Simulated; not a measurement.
## Equilibrium volume of ZnCu by functional

```xyz
2
Lattice="2.9450 0.0000 0.0000 0.0000 2.9450 0.0000 0.0000 0.0000 2.9450" Properties=species:S:1:pos:R:3 pbc="T T T"
Zn    1.4725    1.4725    1.4725
Cu    0.0000    0.0000    0.0000
```

The conventional cell has a = 2.945 Å, b = 2.945 Å, c = 2.945 Å, α = 90.00°, β = 90.00°, γ = 90.00°. Around Zn (atom 1) lie 8 Cu at 2.55 Å. Cu (atom 2) is surrounded by 8 Zn at 2.55 Å.

The cell is COD entry 9008814, as deposited and not checked against the literature; nothing was relaxed.

All-electron LAPW, scalar-relativistic.

Sampling and basis: a Γ-centred 14×14×14 k mesh, Fermi–Dirac smearing of 0.05 eV, basis error target 0.5 meV/atom, no spin polarisation.

With PBE, a Birch–Murnaghan fit over five volumes gives V0 = 13.01 Å³/atom, B0 = 115.2 GPa and B0′ = 5.01. At the listed cell (12.77 Å³/atom) the functionals give these pressures:

| functional | P (GPa) |
| --- | --- |
| PBE | 2.24 |
| LDA | -9.96 |
| PBEsol | -4.75 |
| r²SCAN | -3.44 |

Question: Taking the stiffness at this cell, B = B0 + B0′P = 126.4 GPa, to hold for all functionals, estimate each one's zero-pressure volume for this shape.

Answer: Murnaghan's form from the cell, V0 = V (1 − B0′P/B)^(−1/B0′), gives LDA 11.95, PBEsol 12.34, r²SCAN 12.45 Å³/atom, against 13.01 for PBE; in length, LDA -2.8 %, PBEsol -1.7 %, r²SCAN -1.5 % from PBE. Each functional's own stiffness differs, by 20 to 30 % at times, and the shifts of volume are uncertain by as much.

Timing: 8 timed runs behind this (inputs of 2 atoms) needed 11 to 44 s of wall time each (median 31 s), on one thread of AMD EPYC 9R45 (Zen 5) or Intel Xeon Platinum 8259CL (Skylake/Cascade Lake). Launch command: `dft run input.yaml --threads 1 --pin off --max-ram 2048MiB --backend cpu --events-out ev --progress --plain --runs-dir out`. The hosts were shared with other jobs. The program was a development build.
